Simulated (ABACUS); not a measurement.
The system is LaCu2.

```
CELL_PARAMETERS angstrom
4.34500 0.00000 0.00000
-2.17250 3.76288 0.00000
0.00000 0.00000 3.81900
ATOMIC_POSITIONS crystal
La 0.00000 0.00000 0.00000
Cu 0.66667 0.33333 0.50000
Cu 0.33333 0.66667 0.50000
```

| Property | Result |
| --- | --- |
| Program | ABACUS 3.10.1 |
| Task | single point |
| Functional | PBE |
| Potentials or basis | PseudoDojo NC SR 0.4.1 PBE standard |
| Cutoff | 1510 eV |
| Density cutoff | 6041 eV |
| Basis | plane waves |
| k mesh | 7 × 7 × 7 |
| Occupations | fermi-dirac, width 0.05 eV |
| Spin | no spin polarisation |

On this cell: pressure 0.4 GPa; largest force under 0.003 eV/Å; band gap on the k mesh none (metal or under the smearing width).

The same run follows on a disturbed copy (atoms moved at random, drawn with an rms of 0.05 Å):

```xyz
3
Lattice="4.3450 0.0000 0.0000 -2.1725 3.7629 0.0000 0.0000 0.0000 3.8190" Properties=species:S:1:pos:R:3 pbc="T T T"
La    0.0098   -0.0322   -0.0028
Cu    2.2088    1.2777    1.8749
Cu    0.0175    2.5112    1.9165
```

Problem. What does the disturbed cell give?

Solution. The energy (extrapolated to zero smearing) moves by +2.3 meV/atom; pressure 0.4 GPa; largest force 0.204 eV/Å; band gap on the k mesh none (metal or under the smearing width).

Forces on the atoms (eV/Å):
```
La   0.054  0.152 -0.042
Cu  -0.099 -0.156  0.087
Cu   0.045  0.003 -0.046
```

Stress tensor (GPa, compression positive):
```
 0.17  0.16  0.00
 0.16 -0.12 -0.01
 0.00 -0.01  1.18
```

Timing: of two timed runs behind this (PBE single point; inputs of 3 atoms), the shorter took 43 s of wall time and the longer 4.2 min, on 4 MPI ranks of Intel Xeon 6975P-C (Granite Rapids). Launch command: `OMP_NUM_THREADS=1 mpirun -np 4 abacus > log`. The hosts were shared with other jobs, which can slow a run.
